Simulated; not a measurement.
The following input was run with an electronic-structure code.

```yaml
crystal:
  lattice:
    - [3.3500021206, 0.0, 0.0]
    - [-1.6750010603, 2.9011869392, 0.0]
    - [0.0, 0.0, 5.86]
  atoms:
    - { symbol: Ta, position: [-0.0222982134, -0.0045188401, -0.0099829352] }
    - { symbol: S, position: [0.3333333333, 0.6666666667, 0.25] }
    - { symbol: S, position: [0.6666666667, 0.3333333333, 0.75] }
basis:
  ecutwfc: 420
kpoints:
  mp_grid: { grid: [12, 12, 6] }
hamiltonian:
  xc: pbesol
scf:
  occupations: { method: gaussian, width: 0.1 }
output:
  forces: true
  stress: true
  eigenvalues: true
```

It can be run as
```bash
dft run input.yaml --threads 1 --pin off --backend cpu --events-out ev --progress --plain --runs-dir out  # memory cap (--max-ram) not shown
```

All numbers below come from an electronic-structure code, DFT PBEsol, scalar-relativistic, plane waves, PAW.

Part of what the program printed, abridged:

```
Pseudopotentials: kind: paw
Pseudopotential: Ta, paw, valence charge 13, recommended cutoff 420 eV (normal)
Pseudopotential: S, paw, valence charge 6, recommended cutoff 420 eV (normal)
Functional definition: PBEsol
Crystal: 3 atoms, lattice volume = 56.953 Å³
Basis set: ecut = 420 eV, 1135 PW (Γ), exchange–correlation on 48×48×80 points (8 copies of the dense FFT grid, shifted against one another)
Bands: 17, of which v1, the nominal top of the filled ones, is band 13 counted from 1 (12 counted from 0)
Symmetry: 1 space group operations
Space group: P1 (ITA 1), of the structure as read, at distance tolerance 3.8e-5 Å
k-points: 436 of 864 (time reversal used)
Initial density: superposition of atomic densities (neutral atoms: chi_scale 0, normalization atom), corrected by the library's trained network
Initial wavefunctions: pseudopotential atomic-orbital guess
Functional: x = pbesol(κ = 0.804, μ = 0.12345679), c = pbesol(β = 0.046)
SCF iter   1: F=—  HF=-11579.455395 eV  |F-HF|=—  |Δ(HF+E_count)|=         —  Δρ=6.82e-3  dr2=4.58e-2  ethr=1.77e-3  ⟨swp⟩=5.2  Hψ=40747  notcnv=0
SCF iter   2: F=—  HF=-11579.446812 eV  |F-HF|=—  |Δ(HF+E_count)|=   8.58e-3  Δρ=3.10e-3  dr2=4.79e-3  ethr=1.83e-4  ⟨swp⟩=2.1  Hψ=13862  notcnv=0  defer=4
SCF iter   3: F=—  HF=-11579.445411 eV  |F-HF|=—  |Δ(HF+E_count)|=   1.40e-3  Δρ=9.90e-4  dr2=5.72e-4  ethr=1.91e-5  ⟨swp⟩=2.0  Hψ=10711  notcnv=0  defer=4
SCF iter   4: F=—  HF=-11579.445347 eV  |F-HF|=—  |Δ(HF+E_count)|=   6.46e-5  Δρ=1.29e-4  dr2=1.49e-5  ethr=2.29e-6  ⟨swp⟩=2.0  Hψ=10270  notcnv=0  defer=4
SCF iter   5: F=—  HF=-11579.445366 eV  |F-HF|=—  |Δ(HF+E_count)|=   1.89e-5  Δρ=2.89e-5  dr2=1.73e-6  ethr=5.97e-8  ⟨swp⟩=2.6  Hψ=10982  notcnv=0  defer=4
SCF iter   6: F=—  HF=-11579.445366 eV  |F-HF|=—  |Δ(HF+E_count)|=   2.09e-7  Δρ=1.29e-5  dr2=2.23e-7  ethr=6.93e-9  ⟨swp⟩=2.3  Hψ=9658  notcnv=0  defer=4
SCF iter   7: F=-11579.445366 eV  HF=-11579.445366 eV  |F-HF|=4.72e-9  |Δ(HF+E_count)|=   2.32e-8  Δρ=3.34e-6  dr2=9.93e-9  ethr=4.00e-10  ⟨swp⟩=6.6  Hψ=31574  notcnv=0
SCF 1 converged in 7 iterations: F = -11579.445366 eV  dr2 = 9.93e-9
SCF converged after 7 iterations
Free energy (F): -11579.445366 eV
Harris-Foulkes:  -11579.445366 eV  (|F-HF|=4.72e-9)
Internal energy: -11579.436116 eV  (E = F + TS)
E sigma→0 (E₀):  -11579.440741 eV
Entropy (-TS):   -0.009250 eV (-3.083 meV/atom)
Fermi energy:    10.588654 eV
--- Per-component energies (eV) ---
  E_band       = -187.849845
  E_kinetic    = 583.062824
  E_local      = -1420.631213  (includes V_loc(G=0)·N_el)
  E_nonlocal   = 74.764150
  E_hartree    = 540.567982
  E_xc         = -410.762986
  E_vxc        = -380.522229  (∫ρ·V_xc dr)
  E_paw        = -9441.249556  (= ΣΔE_a)
  E_vpaw       = -125.657550  (= ΣTr[D̂ρ^β])
  E_aug_tail   = 0.000135  (compensation charges beyond the density's cutoff)
  E_ewald      = -1505.524997
  E_core_change = 0.337545  (= ΣΔE_core)
  E_smearing   = -0.009250  (= −TS)
--- Forces (eV/Å), atoms counted from 1 ---
  atom   1  Ta     0.66790377     0.11083661     1.48449821
  atom   2  S     -0.25973266    -0.07144770     0.31125095
  atom   3  S     -0.40816683    -0.03938783    -1.79580604
--- Stress (GPa, compression-positive) ---
        3.170093      -0.625412       0.499136
       -0.625412       3.247102      -0.152476
        0.499136      -0.152476       8.416288
  P = ⅓ Tr σ = 4.9445 GPa (49.445 kbar)
--- Band table (eV; the first three rows and the last of 436) ---
  k-point 0: bands = ["-58.0578", "-24.5768", "-24.5484", "-24.5360", "-4.5756", "-2.4531", "3.5611", "6.2736", "6.3003", "9.2179", "9.6853", "9.7380", "10.6788", "10.7300", "10.9250", "14.5908", "14.6880"]
  k-point 1: bands = ["-58.0578", "-24.5768", "-24.5484", "-24.5360", "-4.5205", "-2.5707", "3.8057", "6.2799", "6.3056", "8.5976", "9.6621", "9.7084", "10.6698", "10.7250", "11.2918", "14.6750", "14.7886"]
  k-point 2: bands = ["-58.0578", "-24.5769", "-24.5484", "-24.5360", "-4.3911", "-2.8168", "4.4007", "6.2901", "6.3120", "7.5842", "9.6018", "9.6491", "10.6459", "10.7045", "11.7114", "14.8595", "15.0002"]
  k-point 435: bands = ["-58.0444", "-24.8559", "-24.6097", "-24.5138", "-2.9784", "-1.9946", "3.4566", "5.2964", "6.1967", "6.3520", "8.3553", "8.5700", "9.3673", "12.9996", "13.5181", "14.6679", "15.2414"]
```

The calculation finished and met its thresholds.

Spin–orbit coupling is left out, which can shift energies with elements as heavy as these. The cell holds layers, and where no dispersion correction was added their binding is poorly described. Spin polarisation was left out, and a magnetic state may lie lower.

Cost: the PBEsol single point behind this (3 atoms in its input) took 33 s on one thread (processor not recorded). The program was a development build.
